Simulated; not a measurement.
# Vibrations of LaSe (Fm-3m) by finite displacements

```yaml
crystal:
  lattice:
    - [0.00000, 3.01079, 3.01079]
    - [3.01079, 0.00000, 3.01079]
    - [3.01079, 3.01079, 0.00000]
  atoms:
    - { symbol: La, position: [0.00000, 0.00000, 0.00000] }
    - { symbol: Se, position: [0.50000, 0.50000, 0.50000] }
```

Computed, not measured; unless marked otherwise by PBEsol, all-electron LAPW, scalar-relativistic. k mesh 10×10×10, Fermi-Dirac smearing of 0.100 eV, basis error target 0.5 meV/atom. The cell was relaxed by PAW under this functional.

Atoms are displaced by 0.01 Å in the smallest supercells that hold the wave vectors of a 2×2×2 mesh. Negative values stand for unstable modes.

Task: What are the phonon energies at the solved wave vectors, in cm⁻¹?

Result: 

```json
{"q": "0.000 0.000 0.000", "point": "Gamma", "modes (cm⁻¹)": "186.6 (×3)"}
{"q": "0.500 0.000 0.000", "point": "L", "modes (cm⁻¹)": "99.1, 106.8 (×2), 154.2 (×2), 161.0"}
{"q": "0.500 0.500 0.000", "point": "X", "modes (cm⁻¹)": "66.2 (×2), 72.9, 173.4, 175.2 (×2)"}
```

Task: Is the structure dynamically stable at these wave vectors?

Result: Yes, no mode is unstable there; wave vectors off this mesh aren't tested.

Task: How do the optical zone-centre modes decompose, and which are active?

Result: Point group m-3m: Γ_opt = T1u.

| label | cm⁻¹ | activity | mostly |
| --- | --- | --- | --- |
| T1u | 186.6 | IR | Se (64 %) |

In a metal the activity is that of symmetry alone; free carriers screen the infrared modes.

Task: How well do frozen-core PAW files reproduce these all-electron values?

Result: With a cutoff of 420 eV and displacements of 0.0025 Å, the r.m.s. difference over the modes is 0.0 cm⁻¹; the largest difference is 99.2 (PAW) against 99.1 cm⁻¹ (LAPW).

Task: The cell is scaled evenly to 52.947 and 56.222 Å³ (from 54.585), with free atoms relaxed and the shape held. What are the mode Grüneisen parameters γ = −d ln ω/d ln V?

Result: For the highest mode, 197.0 cm⁻¹ in the small cell and 176.6 in the large one give γ ≈ 1.82. From the change of the dynamical matrix on each mode:

```tsv
point	cm⁻¹	γ
Gamma	186.6	1.83
L	99.1	2.72
L	106.8	2.03
L	154.2	1.66
L	161.0	1.54
X	66.2	0.08
X	72.9	0.30
X	173.4	2.23
X	175.2	2.06
```

Weighted by the modes' heat capacities at 300 K, the mean on this mesh is 1.60; it moves with the q mesh, and a coarse one overweights the zone boundary.

Caveats: responses of metals move with mesh and smearing; the frozen-core PAW files of the compared runs were fitted under PBE, their cores solved anew for this functional.

Cost: of two of the runs behind this (PBEsol phonon), the shorter took 4.7 min of wall time and the longer 24 min, on one thread of Arm Neoverse V2. Launch command: `dft run input.yaml --threads 1 --pin off --max-ram 3072MiB --backend cpu --events-out ev --progress --plain --runs-dir out`. The hosts were shared with other jobs. The program was a development build.
